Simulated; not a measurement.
The cell is COD entry 9008695, as deposited and not checked against the literature; nothing was relaxed. The listed cell was then made from it by scaling, straining or moving an atom.

PbSe: DFT, PBE, PAW with the program's default frozen-core files, scalar-relativistic. What sets it apart from a plain run of this crystal: volume scaled by 1.05.

```yaml
crystal:
  lattice:
    - [0.0, 3.112358104, 3.112358104]
    - [3.112358104, 0.0, 3.112358104]
    - [3.112358104, 3.112358104, 0.0]
  atoms:
    - { symbol: Pb, position: [0.0, 0.0, 0.0] }
    - { symbol: Se, position: [0.5, 0.5, 0.5] }
kpoints:
  mp_grid: { grid: [7, 7, 7] }
scf:
  occupations: { method: fermi_dirac, width: 0.02 }
hamiltonian:
  xc: pbe
  pseudopotentials: { kind: paw }
output:
  forces: true
  stress: true
  eigenvalues: true
  efg: { contact_densities: true }
```

Output (standing set-up lines are left out):

```
Crystal: 2 atoms, lattice volume = 60.297 Å³
Basis set: ecut = 420 eV, 1243 PW (Γ), exchange–correlation on 60×60×60 points (8 copies of the dense FFT grid, shifted against one another)
SCF iter   1: F=—  HF=-17376.624763 eV  |F-HF|=—  |Δ(HF+E_count)|=         —  Δρ=5.46e-4  dr2=1.89e-4  ethr=1.77e-3  ⟨swp⟩=6.3  Hψ=1823  notcnv=0
preconditioner: auto → none  [insulator: Δε(μ)=0.917 eV  Ē_g=15.161 eV  σ=0.020 eV  W_gap=1.00  n_scr=14 (ndim 8)  ℏωp=21.4 eV  f_vac=0.026  D(μ)=0.00/eV (n_scr^D=0)  ε∞_Penn≈3.0]
SCF iter   2: F=—  HF=-17376.623994 eV  |F-HF|=—  |Δ(HF+E_count)|=   7.69e-4  Δρ=3.35e-4  dr2=3.60e-5  ethr=6.29e-7  ⟨swp⟩=2.8  Hψ=920  notcnv=0
SCF iter   3: F=—  HF=-17376.624000 eV  |F-HF|=—  |Δ(HF+E_count)|=   5.75e-6  Δρ=1.74e-4  dr2=9.38e-6  ethr=1.20e-7  ⟨swp⟩=2.0  Hψ=680  notcnv=0
SCF iter   4: F=—  HF=-17376.624018 eV  |F-HF|=—  |Δ(HF+E_count)|=   1.76e-5  Δρ=7.56e-5  dr2=4.72e-6  ethr=3.13e-8  ⟨swp⟩=2.0  Hψ=679  notcnv=0
SCF iter   5: F=—  HF=-17376.624016 eV  |F-HF|=—  |Δ(HF+E_count)|=   1.89e-6  Δρ=2.06e-5  dr2=2.71e-7  ethr=1.57e-8  ⟨swp⟩=2.0  Hψ=574  notcnv=0
SCF iter   6: F=-17376.624016 eV  HF=-17376.624016 eV  |F-HF|=1.31e-9  |Δ(HF+E_count)|=   1.34e-7  Δρ=1.69e-6  dr2=7.18e-10  ethr=3.33e-10  ⟨swp⟩=5.8  Hψ=1778  notcnv=0
SCF 1 converged in 6 iterations: F = -17376.624016 eV  dr2 = 7.18e-10
  greatest PAW one-centre occupation: 1.000 electrons in one spin orbital (limit 2), on the Se atom at site 1 (counted from 0), in its partial waves of l = 2
SCF converged after 6 iterations
Free energy (F): -17376.624016 eV
Harris-Foulkes:  -17376.624016 eV  (|F-HF|=1.31e-9)
Internal energy: -17376.624016 eV  (E = F + TS)
E sigma→0 (E₀):  -17376.624016 eV
Fermi energy:    8.454110 eV
--- Per-component energies (eV) ---
  E_band       = -444.095249
  E_kinetic    = 404.801612
  E_local      = -3607.643689  (includes V_loc(G=0)·N_el)
  E_nonlocal   = -245.914948
  E_hartree    = 1673.665036
  E_xc         = -325.181259
  E_vxc        = -230.663030  (∫ρ·V_xc dr)
  E_paw        = -12314.678905  (= ΣΔE_a)
  E_vpaw       = -112.004802  (= ΣTr[D̂ρ^β])
  E_aug_tail   = -0.000516  (compensation charges beyond the density's cutoff)
  E_ewald      = -2961.671348
  E_smearing   = -0.000000  (= −TS)
  E_closure    = 0.000000  (closes the sum)
  Σ components = -17376.624016   (vs F -17376.624016, Δ=0.00e0)
--- Forces (eV/Å), atoms counted from 1 ---
  atom   1  Pb    -0.00000000     0.00000000    -0.00000000
  atom   2  Se     0.00000000    -0.00000000    -0.00000000
  max |Σ_I F_I| component: 7.76e-30 eV/Å
--- Stress (GPa, compression-positive) ---
       -0.187469      -0.000000       0.000000
        0.000000      -0.187469      -0.000000
        0.000000       0.000000      -0.187469
  P = ⅓ Tr σ = -0.1875 GPa (-1.875 kbar)
--- PAW observables at the nuclei: V_zz in 10²¹ V/m², potentials from the cell's mean, atoms counted from 1 ---
  atom   1  Pb V_zz =    +0.000000   η = 0.0000   by run symmetry: forbidden
            electrostatic potential = -17477.491502 V   contact ρ = 16532701.172229 e/Å³
  atom   2  Se V_zz =    -0.000000   η = 0.0000   by run symmetry: forbidden
            electrostatic potential = -4712.135619 V   contact ρ = 262885.164421 e/Å³
--- Band table (eV; the first three rows and the last of 20) ---
  k-point 0: bands = ["-38.7982", "-38.7982", "-38.7962", "-38.7962", "-38.7962", "-8.5404", "-8.5404", "-8.5404", "-8.5343", "-8.5343", "-4.9559", "1.8556", "6.5709", "6.5709", "6.5709", "12.8279", "12.8279", "12.8279", "14.8569"]
  k-point 1: bands = ["-38.7981", "-38.7981", "-38.7962", "-38.7962", "-38.7962", "-8.5399", "-8.5399", "-8.5396", "-8.5333", "-8.5333", "-4.8162", "1.4361", "6.6201", "6.6201", "6.8543", "11.6220", "12.0702", "12.0702", "14.6504"]
  k-point 2: bands = ["-38.7981", "-38.7981", "-38.7962", "-38.7962", "-38.7962", "-8.5473", "-8.5473", "-8.5382", "-8.5227", "-8.5227", "-4.4503", "0.5481", "6.7602", "6.7602", "7.4138", "10.0462", "10.8978", "10.8978", "15.0204"]
  k-point 19: bands = ["-38.7982", "-38.7981", "-38.7962", "-38.7961", "-38.7961", "-8.6002", "-8.5365", "-8.5323", "-8.5242", "-8.5060", "-3.7050", "0.3309", "4.2561", "4.8720", "7.2822", "10.3388", "12.7083", "13.2754", "15.1762"]
```

Cost: the run behind this (2 atoms in its input) took 3.9 s on one thread (processor not recorded). The program was a development build.
